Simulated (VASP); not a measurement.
# ZrB₂: X-ray absorption at a core edge

ZrB₂, P6/mmm (no. 191), 54 atoms in the cell. LDA, X-ray absorption, supercell core hole; PAW potentials B_GW, Zr_sv_GW (LDA set).

Element with the hole: B; Shell: 1s; Electrons taken from the shell: 1; Excited electron: added to the valence; Approximation: final; Cell repeated: 3 × 3 × 2; k-point spacing (1/Å): 0.2.

## Input

INCAR:
```
SYSTEM = ZrB2
GGA      = CA             ! functional
PREC     = Normal         ! precision mode
ENCUT    = 400            ! plane-wave cutoff, eV
EDIFF    = 1E-5           ! SCF threshold, eV
LREAL    = Auto         
LASPH    = .TRUE.         ! aspherical terms in the spheres
ALGO     = Normal         ! electronic algorithm
NELM     = 120            ! most SCF steps
LWAVE    = .FALSE.        ! write WAVECAR
LCHARG   = .FALSE.        ! write CHGCAR
ISMEAR   = 0              ! smearing method
SIGMA    = 0.1            ! smearing width, eV
ICORELEVEL= 2            
CLNT     = 1            
CLN      = 1            
CLL      = 0            
CLZ      = 1            
CH_LSPEC = .TRUE.       
CH_SIGMA = 0.3          
CH_NEDOS = 2000         
CH_AMPLIFICATION= 540.0        
NBANDS   = 656            ! bands
```

KPOINTS:
```
Automatic mesh
0
Gamma
  4 4 5
  0 0 0
```

POSCAR:
```
ZrB2
1.0
    9.5100000000      0.0000000000      0.0000000000
   -4.7550000000      8.2359015900      0.0000000000
    0.0000000000      0.0000000000      7.0660000000
B B Zr
1 35 18
Direct
    0.2222222222      0.1111111111      0.2500000000
    0.2222222222      0.1111111111      0.7500000000
    0.2222222222      0.4444444444      0.2500000000
    0.2222222222      0.4444444444      0.7500000000
    0.2222222222      0.7777777778      0.2500000000
    0.2222222222      0.7777777778      0.7500000000
    0.5555555556      0.1111111111      0.2500000000
    0.5555555556      0.1111111111      0.7500000000
    0.5555555556      0.4444444444      0.2500000000
    0.5555555556      0.4444444444      0.7500000000
    0.5555555556      0.7777777778      0.2500000000
    0.5555555556      0.7777777778      0.7500000000
    0.8888888889      0.1111111111      0.2500000000
    0.8888888889      0.1111111111      0.7500000000
    0.8888888889      0.4444444444      0.2500000000
    0.8888888889      0.4444444444      0.7500000000
    0.8888888889      0.7777777778      0.2500000000
    0.8888888889      0.7777777778      0.7500000000
    0.1111111111      0.2222222222      0.2500000000
    0.1111111111      0.2222222222      0.7500000000
    0.1111111111      0.5555555556      0.2500000000
    0.1111111111      0.5555555556      0.7500000000
    0.1111111111      0.8888888889      0.2500000000
    0.1111111111      0.8888888889      0.7500000000
    0.4444444444      0.2222222222      0.2500000000
    0.4444444444      0.2222222222      0.7500000000
    0.4444444444      0.5555555556      0.2500000000
    0.4444444444      0.5555555556      0.7500000000
    0.4444444444      0.8888888889      0.2500000000
    0.4444444444      0.8888888889      0.7500000000
    0.7777777778      0.2222222222      0.2500000000
    0.7777777778      0.2222222222      0.7500000000
    0.7777777778      0.5555555556      0.2500000000
    0.7777777778      0.5555555556      0.7500000000
    0.7777777778      0.8888888889      0.2500000000
    0.7777777778      0.8888888889      0.7500000000
    0.0000000000      0.0000000000      0.0000000000
    0.0000000000      0.0000000000      0.5000000000
    0.0000000000      0.3333333333      0.0000000000
    0.0000000000      0.3333333333      0.5000000000
    0.0000000000      0.6666666667      0.0000000000
    0.0000000000      0.6666666667      0.5000000000
    0.3333333333      0.0000000000      0.0000000000
    0.3333333333      0.0000000000      0.5000000000
    0.3333333333      0.3333333333      0.0000000000
    0.3333333333      0.3333333333      0.5000000000
    0.3333333333      0.6666666667      0.0000000000
    0.3333333333      0.6666666667      0.5000000000
    0.6666666667      0.0000000000      0.0000000000
    0.6666666667      0.0000000000      0.5000000000
    0.6666666667      0.3333333333      0.0000000000
    0.6666666667      0.3333333333      0.5000000000
    0.6666666667      0.6666666667      0.0000000000
    0.6666666667      0.6666666667      0.5000000000
```

Commands:
```
cat potpaw_LDA.64/B_GW/POTCAR potpaw_LDA.64/B_GW/POTCAR potpaw_LDA.64/Zr_sv_GW/POTCAR > POTCAR
mpirun -np 4 vasp_std > vasp.out
```

## Result

- Onset on the program's own scale (eV): 192.0
- Main peak above the onset (eV): 4.2

Peaks of the broadened spectrum:

| Above the onset (eV) | Height relative to the largest peak |
|---|---|
| 4.2 | 1.00 |
| 7.3 | 0.97 |
| 14.0 | 0.46 |
| 18.5 | 0.25 |

Spectrum, largest value 1:

| Energy from the onset (eV) | Intensity |
|---|---|
| -3 | 0.00 |
| -2 | 0.03 |
| -1 | 0.23 |
| 0 | 0.49 |
| 1 | 0.54 |
| 2 | 0.64 |
| 3 | 0.76 |
| 4 | 0.98 |
| 5 | 0.89 |
| 6 | 0.83 |
| 7 | 0.96 |
| 8 | 0.92 |
| 9 | 0.77 |
| 10 | 0.62 |
| 11 | 0.58 |
| 12 | 0.46 |
| 13 | 0.39 |
| 14 | 0.46 |
| 15 | 0.29 |
| 16 | 0.16 |
| 17 | 0.15 |
| 18 | 0.23 |
| 19 | 0.23 |
| 20 | 0.22 |

The onset is where the spectrum, broadened by 0.6 eV, first reaches half the height of its first peak; its absolute energy rests on the level of a frozen core, so only differences between like runs count.

VASP 6.6.1 took 1333 s on 4 cores (Intel Xeon Platinum 8259CL @ 2.50GHz (Skylake/Cascade Lake)), a shared host.
